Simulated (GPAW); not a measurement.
# MnO (Fm-3m) in GPAW: equation of state

How stiff is MnO in PBEsol, and what volume does it want? The cell is scaled to several volumes.

Program: GPAW 26.7.0. These are calculated values, not measurements. Logs are shortened: lines on timing, memory, paths and dates and some standing lists are left out, and cuts for length are marked. The log counts tension as positive stress, the text compression.

### 1 The structure

It takes space group Fm-3m (No. 225, cubic). Conventional cell: a = 4.448 Å, b = 4.448 Å, c = 4.448 Å, α = 90.00°, β = 90.00°, γ = 90.00°. Mn (site symmetry m-3m) has 6 O at 2.22 Å as nearest neighbours. Around O (site symmetry m-3m) lie 6 Mn at 2.22 Å.

The cell is a database's computed one.

### 2 Equation of state, PBEsol, collinear spin, ferromagnetic start

Input file run.py:

```python
from ase import Atoms
from ase.eos import EquationOfState
from ase.io import Trajectory
from ase.units import GPa
from gpaw import GPAW, PW, setup_paths

setup_paths.insert(0, '.')

atoms = Atoms(['Mn', 'O'],
              cell=[[0.0, 2.2239077028, 2.2239077028],
                    [2.2239077028, 0.0, 2.2239077028],
                    [2.2239077028, 2.2239077028, 0.0]],
              scaled_positions=[[0.0, 0.0, 0.0],
                                [0.5, 0.5, 0.5]],
              pbc=True)
atoms.set_initial_magnetic_moments([4.0, 0.0])

traj = Trajectory('eos.traj', 'w')
volumes, energies = [], []
for x in [0.94, 0.96, 0.98, 1.0, 1.02, 1.04, 1.06]:
    a = atoms.copy()
    a.set_cell(atoms.cell * x**(1 / 3), scale_atoms=True)
    calc = GPAW(mode=PW(800),
                xc='PBEsol',
                kpts={'size': (10, 10, 10), 'gamma': True},
                occupations={'name': 'fermi-dirac', 'width': 0.05},
                nbands=21,
                convergence={'density': 1e-05, 'energy': 1e-05},
                maxiter=150,
                txt=f'eos-{x:.2f}.txt')
    a.calc = calc
    energies.append(a.get_potential_energy(force_consistent=True))
    volumes.append(a.get_volume())
    p = -a.get_stress()[:3].mean() / GPa
    calc.write(f'eos-{x:.2f}.gpw')
    traj.write(a)
    print(f'{x:.2f} {volumes[-1]:10.4f} A^3 {energies[-1]:14.6f} eV {p:9.3f} GPa', flush=True)

v0, e0, B = EquationOfState(volumes, energies, eos='birchmurnaghan').fit()
print(f'V0 = {v0:.4f} A^3, E0 = {e0:.6f} eV, B0 = {B / GPa:.2f} GPa')
```

Potentials or basis: PAW data sets generated in the run's folder for this functional, pw.

Run with:

```
gpaw-setup -f PBEsol Mn O
OMP_NUM_THREADS=1 python run.py
```

Output:

```text
__  _  _
 | _ |_)|_||  |
 |__||  | ||/\| - 26.7.0

Input parameters:
  mode=PW(ecut=800.0),
  convergence={'density': 1e-05, 'energy': 1e-05},
  kpts=MonkhorstPack(size=(10, 10, 10), gamma=True),
  maxiter=150,
  nbands=21,
  occupations=Occupations(name='fermi-dirac', width=0.05),
  xc=XC(name='PBEsol')

Diagonalizing LCAO Hamiltonian
Converting LCAO to pw mode

              O

       Mn

Atoms  # Å, Bohr magnetons
|   | symbol |        x |        y |        z |    initial magnetic moments |
|---|--------|----------|----------|----------|-----------------------------|
| 0 |     Mn | 0.000000 | 0.000000 | 0.000000 | ( 0.0000,  0.0000,  4.0000) |
| 1 |      O | 2.193851 | 2.193851 | 2.193851 | ( 0.0000,  0.0000,  0.0000) |

Unit cell  # Å
| periodic |        x |        y |        z |  lengths |    angles |
|----------|----------|----------|----------|----------|-----------|
|      yes | 0.000000 | 2.193851 | 2.193851 | 3.102574 | 60.000000 |
|      yes | 2.193851 | 0.000000 | 2.193851 | 3.102574 | 60.000000 |
|      yes | 2.193851 | 2.193851 | 0.000000 | 3.102574 | 60.000000 |

Number of symmetries: 48
Symmetry operations  # r_c * U_cc + t_c -> r_c
|    | kind |            matrix            |
|----|------|------------------------------|
|  0 |  σ   |  1, 0, 0,  1, 0,-1,  1,-1, 0 |
|  1 |  C2  |  1, 0, 0,  1,-1, 0,  1, 0,-1 |
|  2 |  E   |  1, 0, 0,  0, 1, 0,  0, 0, 1 |
|  3 |  σ   |  1, 0, 0,  0, 0, 1,  0, 1, 0 |
|  4 |  C4  |  1, 0,-1,  1, 0, 0,  1,-1, 0 |
|  5 |  S6  |  1, 0,-1,  1,-1, 0,  1, 0, 0 |
|  6 |  σ   |  1, 0,-1,  0, 1,-1,  0, 0,-1 |
|  7 |  C3  |  1, 0,-1,  0, 0,-1,  0, 1,-1 |
|  8 |  S6  |  1,-1, 0,  1, 0, 0,  1, 0,-1 |
|  9 |  C4  |  1,-1, 0,  1, 0,-1,  1, 0, 0 |
| 10 |  C3  |  1,-1, 0,  0,-1, 1,  0,-1, 0 |
| 11 |  σ   |  1,-1, 0,  0,-1, 0,  0,-1, 1 |
| 12 |  σ   |  0, 1, 0,  1, 0, 0,  0, 0, 1 |
| 13 |  C4  |  0, 1, 0,  0, 1,-1, -1, 1, 0 |
| 14 |  C3  |  0, 1, 0,  0, 0, 1,  1, 0, 0 |
| 15 |  S6  |  0, 1, 0, -1, 1, 0,  0, 1,-1 |
| 16 |  C2  |  0, 1,-1,  1, 0,-1,  0, 0,-1 |
| 17 |  σ   |  0, 1,-1,  0, 1, 0, -1, 1, 0 |
| 18 |  S4  |  0, 1,-1,  0, 0,-1,  1, 0,-1 |
| 19 |  C4  |  0, 1,-1, -1, 1, 0,  0, 1, 0 |
| 20 |  C3  |  0, 0, 1,  1, 0, 0,  0, 1, 0 |
| 21 |  σ   |  0, 0, 1,  0, 1, 0,  1, 0, 0 |
| 22 |  S6  |  0, 0, 1,  0,-1, 1, -1, 0, 1 |
| 23 |  C4  |  0, 0, 1, -1, 0, 1,  0,-1, 1 |
| 24 |  S4  |  0, 0,-1,  1, 0,-1,  0, 1,-1 |
| 25 |  C3  |  0, 0,-1,  0, 1,-1,  1, 0,-1 |
| 26 |  C2  |  0, 0,-1,  0,-1, 0, -1, 0, 0 |
| 27 |  S6  |  0, 0,-1, -1, 0, 0,  0,-1, 0 |
| 28 |  S4  |  0,-1, 1,  1,-1, 0,  0,-1, 0 |
| 29 |  C4  |  0,-1, 1,  0, 0, 1, -1, 0, 1 |
| 30 |  C2  |  0,-1, 1,  0,-1, 0,  1,-1, 0 |
| 31 |  σ   |  0,-1, 1, -1, 0, 1,  0, 0, 1 |
| 32 |  C3  |  0,-1, 0,  1,-1, 0,  0,-1, 1 |
| 33 |  S6  |  0,-1, 0,  0, 0,-1, -1, 0, 0 |
| 34 |  S4  |  0,-1, 0,  0,-1, 1,  1,-1, 0 |
| 35 |  C2  |  0,-1, 0, -1, 0, 0,  0, 0,-1 |
| 36 |  C2  | -1, 1, 0,  0, 1, 0,  0, 1,-1 |
| 37 |  S6  | -1, 1, 0,  0, 1,-1,  0, 1, 0 |
| 38 |  S4  | -1, 1, 0, -1, 0, 1, -1, 0, 0 |
| 39 |  C3  | -1, 1, 0, -1, 0, 0, -1, 0, 1 |
| 40 |  S6  | -1, 0, 1,  0, 0, 1,  0,-1, 1 |
| 41 |  C2  | -1, 0, 1,  0,-1, 1,  0, 0, 1 |
| 42 |  C3  | -1, 0, 1, -1, 1, 0, -1, 0, 0 |
| 43 |  S4  | -1, 0, 1, -1, 0, 0, -1, 1, 0 |
| 44 |  C2  | -1, 0, 0,  0, 0,-1,  0,-1, 0 |
| 45 |  i   | -1, 0, 0,  0,-1, 0,  0, 0,-1 |
| 46 |  σ   | -1, 0, 0, -1, 1, 0, -1, 0, 1 |
| 47 |  C2  | -1, 0, 0, -1, 0, 1, -1, 1, 0 |

BZ-sampling:
  Number of BZ points: 1000
  Number of IBZ points: 47

  Monkhorst-Pack size: [10, 10, 10]
  Monkhorst-Pack shift: [0.05, 0.05, 0.05]

K-points  # in reciprocal-cell coordinates
|     |                                coordinates |     weight |
|-----|--------------------------------------------|------------|
|   0 | (  0.00000000,   0.00000000,   0.00000000) | 0.00100000 |
|   1 | (  0.10000000,   0.10000000,   0.00000000) | 0.00600000 |
|   2 | (  0.10000000,   0.10000000,   0.10000000) | 0.00800000 |
|   3 | (  0.20000000,   0.10000000,   0.10000000) | 0.01200000 |
|   4 | (  0.20000000,   0.20000000,   0.00000000) | 0.00600000 |
|   5 | (  0.20000000,   0.20000000,   0.10000000) | 0.02400000 |
|   6 | (  0.20000000,   0.20000000,   0.20000000) | 0.00800000 |
|   7 | (  0.30000000,   0.20000000,   0.10000000) | 0.02400000 |
|   8 | (  0.30000000,   0.20000000,   0.20000000) | 0.02400000 |
|   9 | (  0.30000000,   0.30000000,   0.00000000) | 0.00600000 |
| ... |                                            |            |
|  46 | (  0.50000000,   0.50000000,   0.50000000) | 0.00400000 |

Plane wave coefficients: 1106
Cutoff: 800.0 eV

Spin-components: 2 (collinear spins)
Bands:           21
Projectors:      11
Spin-degeneracy: 1
Datatype:        complex128

Parallelization:
  kpt:    1
  domain: 1
  band:   1

Density:
  Valence electrons: 21.0
  Components: 2
  Grid points: [21 21 21]
  Charge: 0.0  # |e|

Potential:
  Grid points: [21 21 21]

species:
  Mn:
    name:    Manganese
    Z:       25.0
    valence: 15
    core:    10
    charge:  0.0  # [|e|]
    compensation charges:
      type: gauss
      rc: 0.38  # [Å]
      lmax: 2
    cutoffs:
      filter: 2.14  # [Å]
      core: 0.86  # [Å]
    projectors
    | kind |    occ | energy [eV] | rcut [Å] |
    |------|--------|-------------|----------|
    |   3s |  2.000 |     -85.624 |    1.275 |
    |   4s |  2.000 |      -5.124 |    1.275 |
    |   3p |  6.000 |     -54.486 |    1.281 |
    |   4p |  0.000 |      -1.348 |    1.281 |
    |   3d |  5.000 |      -6.794 |    1.138 |
    |    d |        |      20.417 |    1.138 |

    Using partial waves for Mn as LCAO basis

  O:
    name:    Oxygen
    Z:       8.0
    valence: 6
    core:    2
    charge:  0.0  # [|e|]
    compensation charges:
      type: gauss
      rc: 0.21  # [Å]
      lmax: 2
    cutoffs:
      filter: 1.17  # [Å]
      core: 0.83  # [Å]
    projectors
    | kind |    occ | energy [eV] | rcut [Å] |
    |------|--------|-------------|----------|
    |   2s |  2.000 |     -23.808 |    0.688 |
    |   2p |  4.000 |      -8.972 |    0.598 |
    |    s |        |       3.404 |    0.688 |
    |    p |        |      18.239 |    0.598 |
    |    d |        |       0.000 |    0.619 |

    Using partial waves for O as LCAO basis

Reference energy: -33517.279615  # eV

eigensolver:
  PPCG
  Converge bands: occupied
  niter=2

density mixing:
  MSR1-Mixer
  Pratt-step length: 0.05
  Maximum mixing coefficient: 0.75
  Old densities: 10
  SVD Regularization: 0.005
  Good broyden scale: 1.0
  Trust region scale: 1.0
  Backstep threshold: 4.0
  History deletion threshold: 6.0
  Fourier metric: weight=20.0, sigma=0.015

occupation numbers:
  Fermi-Dirac:
    width: 0.0500  # eV

poisson solver:
  ecut: 6400.0  # eV

xc functional:
  name: PBEsol with 2 nearest neighbor stencil

convergence criteria:
- Maximum integral of absolute [dens]ity change: 1e-05 electrons / valence electron
- Maximum [total energy] change in last 3 cyles: 1e-05 eV / valence electron
- Maximum integral of absolute [eigenst]ate change: 4e-08 eV^2 / valence electron
maximum number of iterations: 150

SCF iterations
|iter     | |      energy | eigst |  dens |  magmom |
|---------|-|-------------|-------|-------|---------|
|iter:   1| |  -18.581879 | +0.18 |       |  +4.0031|
|iter:   2| |  -18.384839 | -2.08 | -0.97 |  +4.0337|
|iter:   3| |  -17.970568 | -2.20 | -1.02 |  +4.2603|
|iter:   4| |  -17.987747 | -3.76 | -1.53 |  +4.3603|
|iter:   5| |  -17.994801 | -3.41 | -1.83 |  +4.4594|
|iter:   6| |  -17.995523 | -4.61 | -2.24 |  +4.5101|
|iter:   7| |  -17.995706 | -4.70 | -2.67 |  +4.5471|
|iter:   8| |  -17.995707c| -6.62 | -3.45 |  +4.5523|
|iter:   9| |  -17.995708c| -7.80c| -4.02 |  +4.5524|
|iter:  10| |  -17.995708c| -9.04c| -5.20c|  +4.5524|

Converged in 10 steps
Energy contributions relative to reference atoms: (reference = -33517.279615)

Energy contributions:
  Kinetic:          20.848569
  Coulomb:         -18.145417
  Zero:              0.313013
  External:          0.000000
  Xc:              -21.006727
  Entropy:          -0.010294
  Spinorbit:         0.000000
  ----------------------------
  Free energy:     -18.000855
  Extrapolated:    -17.995708

dipole moment: (-9.650534, -9.650534, -9.650534)  # |e|*Ang

Total magnetic moment: (0.000000, 0.000000, 4.552397)

Local magnetic moments
|        x |        y |        z |
|----------|----------|----------|
| 0.000000 | 0.000000 | 4.070948 |  # Mn   0
| 0.000000 | 0.000000 | 0.151173 |  # O    1

Fermi level: 8.646
Eigenvalues  # (at kpt = [0.000, 0.000, 0.000])
| band index |      eig [eV] | occ [0-1] |      eig [eV] | occ [0-1] |
|------------|---------------|-----------|---------------|-----------|
|          0 |       -72.600 |     1.000 |       -68.067 |     1.000 |
|        ... |               |           |               |           |
|          3 |       -41.508 |     1.000 |       -37.063 |     1.000 |
|          4 |       -12.054 |     1.000 |       -11.606 |     1.000 |
|          5 |         4.506 |     1.000 |         4.897 |     1.000 |
|          6 |         4.506 |     1.000 |         4.897 |     1.000 |
|          7 |         4.506 |     1.000 |         4.897 |     1.000 |
|          8 |         5.371 |     1.000 |         9.104 |     0.000 |
[... 8 lines left out ...]
|         17 |        25.002 |     0.000 |        26.588 |     0.000 |
|         18 |        28.763 |     0.000 |        30.986 |     0.000 |
|        ... |               |           |               |           |
|         20 |        28.763 |     0.000 |        30.986 |     0.000 |

No gap
No difference between direct/indirect transitions

Stress tensor  # eV/Ang^3
|        x |         y |         z |
|----------|-----------|-----------|
| 0.016012 |  0.000000 |  0.000000 |
| 0.000000 |  0.016012 | -0.000000 |
| 0.000000 | -0.000000 |  0.016012 |

# Writing to eos-0.96.gpw (mode='')
```

Wall time 6.7 min (1 thread of Arm Neoverse V1, shared host); peak memory 0.35 GiB.

What came out:

* Equilibrium volume: 10.23 Å³/atom (rough: see the caveat)
* Bulk modulus: 68 GPa (rough)

Energy against volume, from the lowest point:
```csv
volume (Å³/atom),energy (meV/atom)
10.339,0.00
10.559,1.86
10.779,6.55
10.999,13.60
11.219,22.60
11.439,34.35
11.659,48.95
```

Caveat: the fit is doubtful: noisy points or a state that changes with volume; the minimum lies near or beyond the end of the volumes run.
